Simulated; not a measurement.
## SnAu5 at several levels of theory

Method: plane-wave DFT with PAW. The atoms stay where they are, in a cell that isn't relaxed at these levels; pressure is positive in compression. Spin–orbit coupling is left out, which matters for the gaps of heavy elements.

```
Sn Au
1.0
     2.54600    1.46993    4.77767
    -2.54600    1.46993    4.77767
     0.00000   -2.93987    4.77767
Sn Au
1 5
Direct
  0.00000 0.00000 0.00000
  0.66930 0.66930 0.66930
  0.33070 0.33070 0.33070
  0.50000 0.17365 0.82635
  0.82635 0.50000 0.17365
  0.17365 0.82635 0.50000
```

```json
{
  "occupation rule": "Gaussian smearing, 0.1 eV",
  "spin treatment": "unpolarised"
}
```

| functional | mesh | cutoff (eV) | gap on mesh (eV) | P (GPa) | largest force (eV/Å) |
| --- | --- | --- | --- | --- | --- |
| PBEsol | 12×12×12 | 420 | metal | 0.0 | 0.079 |
| r2SCAN | 12×12×12 | 500 | metal | 4.0 | 0.107 |

(1) What do the runs give for LDA, PBE?

Results:

(1) They give:

```json
{"functional": "LDA", "mesh": "12×12×12", "cutoff (eV)": "420", "gap on mesh (eV)": "metal", "P (GPa)": "-4.0", "largest force (eV/Å)": "0.092"}
{"functional": "PBE", "mesh": "12×12×12", "cutoff (eV)": "420", "gap on mesh (eV)": "metal", "P (GPa)": "7.7", "largest force (eV/Å)": "0.106"}
```

Wall-clock times with 6 atoms in the input: PBE single point, 2 min; LDA single point, 2.1 min; PBEsol single point, 3.6 min; r2SCAN single point, 3.9 min. They ran on one thread of AMD EPYC 7R43 (Zen 3) or Arm Neoverse V1. This isn't a like-for-like benchmark. The hosts were shared, so the times are rough. The program was a development build.
